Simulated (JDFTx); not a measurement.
# PtS2 (P-3m1) in JDFTx: equation of state

How stiff is PtS2 in PBE, and what volume does it want? The cell is scaled to several volumes.

Everything below comes from runs of JDFTx 1.7.0 (patched build). Logs are shortened: lines on timing, memory, paths and dates and some standing lists are left out, and cuts for length are marked. The log counts tension as positive stress, the text compression.

## Step 1: Starting point

Symmetry: P-3m1, No. 164, trigonal system. Conventional cell: a = 3.543 Å, b = 3.543 Å, c = 5.039 Å, α = 90.00°, β = 90.00°, γ = 120.00°. Pt (site symmetry -3m) is surrounded by 6 S at 2.34 Å. S (site symmetry 3m) is surrounded by 3 Pt at 2.34 Å.

## Step 2: Equation of state, PBE, 17.17 Å³/atom (volume scaled by 0.94)

Input file PtS2.in:

```
lattice \
    6.5589927701    -3.2794963850     0.0000000000 \
    0.0000000000     5.6802543622     0.0000000000 \
    0.0000000000     0.0000000000     9.3275719039
coords-type Lattice
ion Pt     0.0000000000     0.0000000000     0.0000000000 1
ion S      0.6666666667     0.3333333333     0.7730000000 1
ion S      0.3333333333     0.6666666667     0.2270000000 1

ion-species pseudo/Pt.upf
ion-species pseudo/S.upf
elec-cutoff 42 336
elec-ex-corr gga-PBE
kpoint-folding 9 9 5
elec-smearing Fermi 0.0018374661
elec-n-bands 22
electronic-SCF nIterations 100 energyDiffThreshold 1e-09
electronic-minimize nIterations 30 energyDiffThreshold 1e-7
forces-output-coords Cartesian

dump-name run.$VAR
dump End Ecomponents EigStats BandEigs Kpoints Forces Stress
```

Potentials or basis: PseudoDojo-SR-PBE-0.5-standard.

On the command line:

```console
> jdftx -c 1 -i PtS2.in -o PtS2.out
```

The program printed:

```text
*************** JDFTx 1.7.0 (patched build) ***************

Input parsed successfully to the following command list (including defaults):
[... the input with its defaults ...]

---------- Setting up symmetries ----------

Found 24 point-group symmetries of the bravais lattice
Found 12 space-group symmetries with basis
Applied RMS atom displacement 3.09194e-10 bohrs to make symmetries exact.

---------- Initializing the Grid ----------
R =
[      6.55899      -3.2795            0  ]
[            0      5.68025            0  ]
[            0            0      9.32757  ]
unit cell volume = 347.515
G =
[    0.95795   0.553073         -0  ]
[          0    1.10615          0  ]
[          0         -0   0.673614  ]
Minimum fftbox size, Smin = [  56  56  80  ]
Chosen fftbox size, S = [  56  56  80  ]

---------- Initializing tighter grid for wavefunction operations ----------
R =
[      6.55899      -3.2795            0  ]
[            0      5.68025            0  ]
[            0            0      9.32757  ]
unit cell volume = 347.515
G =
[    0.95795   0.553073         -0  ]
[          0    1.10615          0  ]
[          0         -0   0.673614  ]
Minimum fftbox size, Smin = [  40  40  56  ]
Chosen fftbox size, S = [  40  40  56  ]

---------- Exchange Correlation functional ----------
Initalized PBE GGA exchange.
Initalized PBE GGA correlation.

---------- Setting up pseudopotentials ----------
Width of ionic core gaussian charges (only for fluid interactions / plotting) set to 0

Reading pseudopotential file 'pseudo/Pt.upf':
  'Pt' pseudopotential, 'PBE' functional
  Generated using ONCVPSP code by D. R. Hamann
  18 valence electrons, 4 orbitals, 8 projectors, 1001 radial grid points, with lMax = 3
    5S    l: 0   occupation:  2.0   eigenvalue: -3.741794
    5P    l: 1   occupation:  6.0   eigenvalue: -2.058655
    5D    l: 2   occupation:  9.0   eigenvalue: -0.225689
    6S    l: 0   occupation:  1.0   eigenvalue: -0.207978
  Core radius for overlap checks: 1.88 bohrs.

Reading pseudopotential file 'pseudo/S.upf':
  'S' pseudopotential, 'PBE' functional
  Generated using ONCVPSP code by D. R. Hamann
  6 valence electrons, 2 orbitals, 6 projectors, 1001 radial grid points, with lMax = 2
    3S    l: 0   occupation:  2.0   eigenvalue: -0.634163
    3P    l: 1   occupation:  4.0   eigenvalue: -0.257567
  Core radius for overlap checks: 1.43 bohrs.

Initialized 2 species with 3 total atoms.

Folded 1 k-points by 9x9x5 to 405 k-points.

---------- Setting up k-points, bands, fillings ----------
Reduced to 50 k-points under symmetry.
Computing the number of bands and number of electrons
Calculating initial fillings.
nElectrons:  30.000000   nBands: 22   nStates: 50

----- Setting up reduced wavefunction bases (one per k-point) -----
average nbasis = 4517.509 , ideal nbasis = 4517.951

---------- Setting up ewald sum ----------
Optimum gaussian width for ewald sums = 2.335506 bohr.
Real space sum over 1089 unit cells with max indices [  5  5  4  ]
Reciprocal space sum over 2873 terms with max indices [  6  6  8  ]

---------- Allocating electronic variables ----------
Initializing wave functions:  linear combination of atomic orbitals
Note: number of bands (22) exceeds available atomic orbitals (18)
Pt pseudo-atom occupations:   s ( 2 0 )  p ( 6 )  d ( 10 )
S pseudo-atom occupations:   s ( 2 )  p ( 4 )
	FillingsUpdate:  mu: +0.516784435  nElectrons: 30.000000
LCAOMinimize: Iter:   0  F: -140.7857351946230722  |grad|_K:  1.257e-02  alpha:  1.000e+00
	FillingsUpdate:  mu: +0.561744045  nElectrons: 30.000000
LCAOMinimize: Iter:   1  F: -141.4141862641437513  |grad|_K:  5.303e-03  alpha:  4.402e-01  linmin:  1.796e-01  cgtest: -8.993e-01
LCAOMinimize: 	Bad step direction: g.d > 0.
[... 11 lines of inner loops ...]
LCAOMinimize: Iter:   6  F: -141.5225211517239359  |grad|_K:  4.518e-07  alpha:  8.940e-01  linmin:  5.793e-03  cgtest: -1.295e-03
	FillingsUpdate:  mu: +0.480691542  nElectrons: 30.000000
LCAOMinimize: Iter:   7  F: -141.5225211538758288  |grad|_K:  3.425e-08  alpha:  8.723e-01  linmin: -3.225e-03  cgtest:  2.648e-02
LCAOMinimize: Converged (|Delta F|<1.000000e-06 for 2 iters).

-------- Electronic minimization -----------
Will mix electronic density at each iteration.
	FillingsUpdate:  mu: +0.480691542  nElectrons: 30.000000
	FillingsUpdate:  mu: +0.464636881  nElectrons: 30.000000
SCF: Cycle:  0   F: -141.650957182897514   dF: -1.284e-01   |Residual|: 1.497e-01   |deigs|: 1.434e-01
	FillingsUpdate:  mu: +0.466465791  nElectrons: 30.000000
SCF: Cycle:  1   F: -141.700897170632544   dF: -4.994e-02   |Residual|: 7.221e-02   |deigs|: 1.151e-02
	FillingsUpdate:  mu: +0.466293278  nElectrons: 30.000000
SCF: Cycle:  2   F: -141.708693157295897   dF: -7.796e-03   |Residual|: 2.250e-02   |deigs|: 5.449e-03
	FillingsUpdate:  mu: +0.467205060  nElectrons: 30.000000
SCF: Cycle:  3   F: -141.709314723147116   dF: -6.216e-04   |Residual|: 1.242e-02   |deigs|: 3.152e-03
	FillingsUpdate:  mu: +0.467943694  nElectrons: 30.000000
SCF: Cycle:  4   F: -141.709321545844091   dF: -6.823e-06   |Residual|: 3.106e-03   |deigs|: 7.823e-04
	FillingsUpdate:  mu: +0.468009032  nElectrons: 30.000000
SCF: Cycle:  5   F: -141.709344169956978   dF: -2.262e-05   |Residual|: 1.036e-03   |deigs|: 2.119e-04
	FillingsUpdate:  mu: +0.468159811  nElectrons: 30.000000
SCF: Cycle:  6   F: -141.709345663836416   dF: -1.494e-06   |Residual|: 3.485e-04   |deigs|: 1.432e-04
	FillingsUpdate:  mu: +0.468183780  nElectrons: 30.000000
SCF: Cycle:  7   F: -141.709346035698928   dF: -3.719e-07   |Residual|: 1.203e-04   |deigs|: 4.357e-05
	FillingsUpdate:  mu: +0.468188585  nElectrons: 30.000000
SCF: Cycle:  8   F: -141.709346173195428   dF: -1.375e-07   |Residual|: 3.312e-05   |deigs|: 1.788e-05
	FillingsUpdate:  mu: +0.468188598  nElectrons: 30.000000
SCF: Cycle:  9   F: -141.709346222303139   dF: -4.911e-08   |Residual|: 2.208e-05   |deigs|: 1.411e-05
	FillingsUpdate:  mu: +0.468187312  nElectrons: 30.000000
SCF: Cycle: 10   F: -141.709346246694878   dF: -2.439e-08   |Residual|: 1.688e-05   |deigs|: 1.896e-05
	FillingsUpdate:  mu: +0.468186941  nElectrons: 30.000000
SCF: Cycle: 11   F: -141.709346255509786   dF: -8.815e-09   |Residual|: 6.519e-06   |deigs|: 1.456e-05
	FillingsUpdate:  mu: +0.468187348  nElectrons: 30.000000
SCF: Cycle: 12   F: -141.709346260520761   dF: -5.011e-09   |Residual|: 4.061e-06   |deigs|: 1.395e-05
	FillingsUpdate:  mu: +0.468187195  nElectrons: 30.000000
SCF: Cycle: 13   F: -141.709346261948468   dF: -1.428e-09   |Residual|: 2.530e-06   |deigs|: 7.561e-06
	FillingsUpdate:  mu: +0.468187113  nElectrons: 30.000000
SCF: Cycle: 14   F: -141.709346262827779   dF: -8.793e-10   |Residual|: 5.849e-07   |deigs|: 1.393e-05
	FillingsUpdate:  mu: +0.468187110  nElectrons: 30.000000
SCF: Cycle: 15   F: -141.709346263069477   dF: -2.417e-10   |Residual|: 1.170e-06   |deigs|: 8.484e-06
SCF: Converged (|Delta E|<1.000000e-09 for 2 iters).

Setting wave functions to eigenvectors of Hamiltonian

# Stress tensor in Cartesian coordinates [Eh/a0^3]:
[ -0.000895253            0            0  ]
[            0 -0.000895253            0  ]
[            0            0 -0.000646425  ]

# Ionic positions in lattice coordinates:
ion Pt   0.000000000000000   0.000000000000000   0.000000000000000 1
ion S   0.666666666666667   0.333333333333333   0.773000000000000 1
ion S   0.333333333333333   0.666666666666667   0.227000000000000 1

# Forces in Cartesian coordinates:
force Pt   0.000000000000000   0.000000000000000  -0.000000000000000 1
force S  -0.000000000000000  -0.000000000000000  -0.044752193572405 1
force S   0.000000000000000   0.000000000000000   0.044752193572405 1

# Energy components:
   Eewald =      -91.1694875323021137
       EH =       43.7856961069475474
     Eloc =     -131.3743804717793466
      Enl =       11.0539402372139488
      Exc =      -30.1769156571790447
 Exc_core =       10.9107024912458801
       KE =       45.2610986450691470
-------------------------------------
     Etot =     -141.7093461807839958
       TS =        0.0000000822854890
-------------------------------------
        F =     -141.7093462630694773

IonicMinimize: Iter:   0  F: -141.709346263069477  |grad|_K:  2.110e-02
IonicMinimize: None of the convergence criteria satisfied after 0 iterations.

#--- Lowdin population analysis ---
# oxidation-state Pt +0.677
# oxidation-state S -0.209 -0.209

Dumping 'run.eigStats' ...
	eMin: -3.222841 at state 1 ( [ +0.000000 +0.000000 +0.200000 ] spin 0 )
	HOMO: +0.449650 at state 9 ( [ +0.000000 +0.222222 +0.200000 ] spin 0 )
	mu  : +0.468187
	LUMO: +0.489271 at state 14 ( [ +0.000000 +0.333333 +0.200000 ] spin 0 )
	eMax: +0.899324 at state 0 ( [ +0.000000 +0.000000 +0.000000 ] spin 0 )
	HOMO-LUMO gap: +0.039621
	Optical gap  : +0.041381 at state 9 ( [ +0.000000 +0.222222 +0.200000 ] spin 0 )
Done!
[note: mu as printed may lie anywhere between the filled and the empty levels]
```

Wall time 4.6 min (1 thread of Arm Neoverse V1, shared host); peak memory 0.38 GiB.

Results:

```yaml
Free_energy: -3856.1078 eV
Pressure: 23.9 GPa
Largest_force: 2.301 eV/Å
Band_gap_on_the_k_mesh: 1.08 eV, indirect (least direct gap 1.13 eV)
Loewdin_charges: Pt +0.68; S -0.21 e
```

Caveat: spin-orbit coupling is left out, which moves the levels of the heavy elements; an odd mesh through Γ misses points on the zone boundary, where band edges often lie; forces of over 1 eV/Å show positions far from the minimum, so gaps and moduli don't describe the material at rest.

## Step 3: Equation of state, PBE, 17.53 Å³/atom (volume scaled by 0.96)

Changes to PtS2.in since step 2:

```diff
@@ -1,5 +1,5 @@
 lattice \
-    6.5589927701    -3.2794963850     0.0000000000 \
-    0.0000000000     5.6802543622     0.0000000000 \
-    0.0000000000     0.0000000000     9.3275719039
+    6.6051843819    -3.3025921910     0.0000000000 \
+    0.0000000000     5.7202574715     0.0000000000 \
+    0.0000000000     0.0000000000     9.3932611943
 coords-type Lattice
```

Potentials or basis: PseudoDojo-SR-PBE-0.5-standard.

On the command line:

```console
> jdftx -c 1 -i PtS2.in -o PtS2.out
```

Run time: 4.7 min. Hardware: 1 thread of Arm Neoverse V1, shared host; peak memory 0.4 GiB.

The run converged. Its results:

```
Free energy            : -3856.2552 eV
Pressure               : 19.3 GPa
Largest force          : 1.919 eV/Å
Band gap on the k mesh : 1.06 eV, indirect (least direct gap 1.10 eV)
Loewdin charges        : Pt +0.68; S -0.21 e
```

Caveat: spin-orbit coupling is left out, which moves the levels of the heavy elements; an odd mesh through Γ misses points on the zone boundary, where band edges often lie; forces of over 1 eV/Å show positions far from the minimum, so gaps and moduli don't describe the material at rest.

## Step 4: Equation of state, PBE, 17.90 Å³/atom (volume scaled by 0.98)

Changes to PtS2.in since step 3:

```diff
@@ -1,5 +1,5 @@
 lattice \
-    6.6051843819    -3.3025921910     0.0000000000 \
-    0.0000000000     5.7202574715     0.0000000000 \
-    0.0000000000     0.0000000000     9.3932611943
+    6.6507388171    -3.3253694087     0.0000000000 \
+    0.0000000000     5.7597087696     0.0000000000 \
+    0.0000000000     0.0000000000     9.4580443532
 coords-type Lattice
```

On the command line:

```console
> jdftx -c 1 -i PtS2.in -o PtS2.out
```

Run time: 4.7 min. Hardware: 1 thread of Arm Neoverse V1, shared host; peak memory 0.4 GiB.

The run converged. Its results:

- Free energy: -3856.3727 eV
- Pressure: 15.1 GPa
- Largest force: 1.568 eV/Å
- Band gap on the k mesh: 1.03 eV, indirect (least direct gap 1.08 eV)
- Loewdin charges: Pt +0.68; S -0.21 e

Caveat: spin-orbit coupling is left out, which moves the levels of the heavy elements; an odd mesh through Γ misses points on the zone boundary, where band edges often lie; forces of over 1 eV/Å show positions far from the minimum, so gaps and moduli don't describe the material at rest.

## Step 5: Equation of state, PBE, 18.26 Å³/atom

Changes to PtS2.in since step 4:

```diff
@@ -1,5 +1,5 @@
 lattice \
-    6.6507388171    -3.3253694087     0.0000000000 \
-    0.0000000000     5.7597087696     0.0000000000 \
-    0.0000000000     0.0000000000     9.4580443532
+    6.6956776048    -3.3478388024     0.0000000000 \
+    0.0000000000     5.7986269013     0.0000000000 \
+    0.0000000000     0.0000000000     9.5219519968
 coords-type Lattice
```

On the command line:

```console
> jdftx -c 1 -i PtS2.in -o PtS2.out
```

Run time: 4.9 min. Hardware: 1 thread of Arm Neoverse V1, shared host; peak memory 0.4 GiB.

Results (log left out):

```yaml
Free_energy: -3856.4633 eV
Pressure: 11.4 GPa
Largest_force: 1.244 eV/Å
Band_gap_on_the_k_mesh: 1.01 eV, indirect (least direct gap 1.06 eV)
Loewdin_charges: Pt +0.67; S -0.22 e
```

Caveat: spin-orbit coupling is left out, which moves the levels of the heavy elements; an odd mesh through Γ misses points on the zone boundary, where band edges often lie; forces of over 1 eV/Å show positions far from the minimum, so gaps and moduli don't describe the material at rest.

## Step 6: Equation of state, PBE, 18.63 Å³/atom (volume scaled by 1.02)

Changes to PtS2.in since step 5:

```diff
@@ -1,5 +1,5 @@
 lattice \
-    6.6956776048    -3.3478388024     0.0000000000 \
-    0.0000000000     5.7986269013     0.0000000000 \
-    0.0000000000     0.0000000000     9.5219519968
+    6.7400211328    -3.3700105665     0.0000000000 \
+    0.0000000000     5.8370295231     0.0000000000 \
+    0.0000000000     0.0000000000     9.5850131192
 coords-type Lattice
```

Potentials or basis: PseudoDojo-SR-PBE-0.5-standard.

On the command line:

```console
> jdftx -c 1 -i PtS2.in -o PtS2.out
```

Run time: 4.8 min. Hardware: 1 thread of Arm Neoverse V1, shared host; peak memory 0.42 GiB.

The run converged. Its results:

```
Free energy            : -3856.5298 eV
Pressure               : 8.1 GPa
Largest force          : 0.945 eV/Å
Band gap on the k mesh : 0.99 eV, indirect (least direct gap 1.04 eV)
Loewdin charges        : Pt +0.67; S -0.22 e
```

Caveat: spin-orbit coupling is left out, which moves the levels of the heavy elements; an odd mesh through Γ misses points on the zone boundary, where band edges often lie.

## Step 7: Equation of state, PBE, 18.99 Å³/atom (volume scaled by 1.04)

Changes to PtS2.in since step 6:

```diff
@@ -1,5 +1,5 @@
 lattice \
-    6.7400211328    -3.3700105665     0.0000000000 \
-    0.0000000000     5.8370295231     0.0000000000 \
-    0.0000000000     0.0000000000     9.5850131192
+    6.7837887302    -3.3918943651     0.0000000000 \
+    0.0000000000     5.8749333744     0.0000000000 \
+    0.0000000000     0.0000000000     9.6472552083
 coords-type Lattice
```

Potentials or basis: PseudoDojo-SR-PBE-0.5-standard.

On the command line:

```console
> jdftx -c 1 -i PtS2.in -o PtS2.out
```

The program printed:

```text
*************** JDFTx 1.7.0 (patched build) ***************

Input parsed successfully to the following command list (including defaults):
[... the input with its defaults ...]

---------- Setting up symmetries ----------

Found 24 point-group symmetries of the bravais lattice
Found 12 space-group symmetries with basis
Applied RMS atom displacement 3.19791e-10 bohrs to make symmetries exact.

---------- Initializing the Grid ----------
R =
[      6.78379     -3.39189            0  ]
[            0      5.87493            0  ]
[            0            0      9.64726  ]
unit cell volume = 384.485
G =
[   0.926206   0.534745         -0  ]
[          0    1.06949          0  ]
[          0         -0   0.651293  ]
Minimum fftbox size, Smin = [  56  56  80  ]
Chosen fftbox size, S = [  56  56  80  ]

---------- Initializing tighter grid for wavefunction operations ----------
R =
[      6.78379     -3.39189            0  ]
[            0      5.87493            0  ]
[            0            0      9.64726  ]
unit cell volume = 384.485
G =
[   0.926206   0.534745         -0  ]
[          0    1.06949          0  ]
[... 106 lines left out ...]

# Ionic positions in lattice coordinates:
ion Pt   0.000000000000000   0.000000000000000   0.000000000000000 1
ion S   0.666666666666667   0.333333333333333   0.773000000000000 1
ion S   0.333333333333333   0.666666666666667   0.227000000000000 1

# Forces in Cartesian coordinates:
force Pt   0.000000000000000  -0.000000000000000   0.000000000000000 1
force S   0.000000000000000   0.000000000000000  -0.013021116873127 1
force S   0.000000000000000   0.000000000000000   0.013021116873127 1

# Energy components:
   Eewald =      -88.1483833524867464
       EH =       45.2690231521628164
     Eloc =     -135.6607040026627828
      Enl =       11.0136093676165583
      Exc =      -30.0531801517914730
 Exc_core =       10.9107015964515135
       KE =       44.9424308944831452
-------------------------------------
     Etot =     -141.7265024962269706
       TS =        0.0000002484016270
-------------------------------------
        F =     -141.7265027446285899

IonicMinimize: Iter:   0  F: -141.726502744628590  |grad|_K:  6.138e-03
IonicMinimize: None of the convergence criteria satisfied after 0 iterations.

#--- Lowdin population analysis ---
# oxidation-state Pt +0.671
# oxidation-state S -0.219 -0.219

Dumping 'run.eigStats' ...
	eMin: -3.276831 at state 0 ( [ +0.000000 +0.000000 +0.000000 ] spin 0 )
	HOMO: +0.379147 at state 9 ( [ +0.000000 +0.222222 +0.200000 ] spin 0 )
	mu  : +0.396148
	LUMO: +0.414813 at state 28 ( [ +0.111111 +0.222222 +0.400000 ] spin 0 )
	eMax: +0.810140 at state 0 ( [ +0.000000 +0.000000 +0.000000 ] spin 0 )
	HOMO-LUMO gap: +0.035666
	Optical gap  : +0.037576 at state 9 ( [ +0.000000 +0.222222 +0.200000 ] spin 0 )
Done!
[note: mu as printed may lie anywhere between the filled and the empty levels]
```

Run time: 5 min. Hardware: 1 thread of Arm Neoverse V1, shared host; peak memory 0.43 GiB.

What came out:

| Item | Value |
| --- | --- |
| Free energy | -3856.5746 eV |
| Pressure | 5.1 GPa |
| Largest force | 0.670 eV/Å |
| Band gap on the k mesh | 0.97 eV, indirect (least direct gap 1.02 eV) |
| Loewdin charges | Pt +0.67; S -0.22 e |

Caveat: spin-orbit coupling is left out, which moves the levels of the heavy elements; an odd mesh through Γ misses points on the zone boundary, where band edges often lie.

## Step 8: Equation of state, PBE, 19.36 Å³/atom (volume scaled by 1.06)

Changes to PtS2.in since step 7:

```diff
@@ -1,5 +1,5 @@
 lattice \
-    6.7837887302    -3.3918943651     0.0000000000 \
-    0.0000000000     5.8749333744     0.0000000000 \
-    0.0000000000     0.0000000000     9.6472552083
+    6.8269987406    -3.4134993703     0.0000000000 \
+    0.0000000000     5.9123543409     0.0000000000 \
+    0.0000000000     0.0000000000     9.7087043503
 coords-type Lattice
```

On the command line:

```console
> jdftx -c 1 -i PtS2.in -o PtS2.out
```

It took 5.2 min on 1 thread of Arm Neoverse V1, shared host; peak memory 0.43 GiB.

Results (log left out):

| Item | Value |
| --- | --- |
| Free energy | -3856.6000 eV |
| Pressure | 2.4 GPa |
| Largest force | 0.415 eV/Å |
| Band gap on the k mesh | 0.95 eV, indirect (least direct gap 1.00 eV) |
| Loewdin charges | Pt +0.67; S -0.22 e |

Caveat: spin-orbit coupling is left out, which moves the levels of the heavy elements; an odd mesh through Γ misses points on the zone boundary, where band edges often lie.

## Step 9: Equation of state, PBE

Potentials or basis: PseudoDojo-SR-PBE-0.5-standard.

No new run: the results of the series are fitted here.

What came out:

```
Equilibrium volume                        : 19.72 Å³/atom (rough: see the caveat)
Bulk modulus at fixed shape and positions : 124 GPa (rough)
```

Energy against volume, from the lowest point:
| volume (Å³/atom) | energy (meV/atom) |
| --- | --- |
| 17.165 | 164.08 |
| 17.531 | 114.93 |
| 17.896 | 75.77 |
| 18.261 | 45.58 |
| 18.626 | 23.41 |
| 18.992 | 8.46 |
| 19.357 | 0.00 |

Caveat: the minimum lies near or beyond the end of the volumes run; the cell was scaled at fixed shape and fractional positions, which overstates the stiffness of a crystal with free parameters, most of all of layers and chains. Spin-orbit coupling is left out, which matters for the levels of Pt.
